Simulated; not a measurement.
# Notes on CsAu

```yaml
crystal:
  lattice:
    - [4.25610, 0.00000, 0.00000]
    - [0.00000, 4.25610, 0.00000]
    - [0.00000, 0.00000, 4.25610]
  atoms:
    - { symbol: Au, position: [0.00000, 0.00000, 0.00000] }
    - { symbol: Cs, position: [0.50000, 0.50000, 0.50000] }
```

Method: PBE, no spin polarisation; PAW, plane waves to 420 eV, 6×6×6 Γ-centred mesh, fermi-dirac occupations (width 0.1 eV), atoms fixed.

Problem. What does the stress say?

Solution. The pressure is 1.0 GPa (compression positive), so with the atoms held at these fractions the cell would first expand.

Problem. Which element gives electrons and which takes them?

Solution. Bader charges in e: Cs +0.74, Au -0.74. In the mean Cs gives up most and Au takes most.

Problem. Are the atoms at rest?

Solution. The forces vanish by the symmetry of the sites.

Problem. What is the band gap?

Solution. The gap is 0.97 eV, indirect (the least direct gap found is 1.57 eV).

Origin: a database entry at a rescaled volume. Caveats: no spin-orbit coupling, which can shift this gap by tenths of an eV.

Timing: the run behind this (2 atoms in its input) took 16 s of wall time on one thread (processor not recorded). The command was `dft run input.yaml --threads 1 --pin off --max-ram 2560MiB --backend cpu --events-out ev --progress --plain --runs-dir out`. The program was a development build.
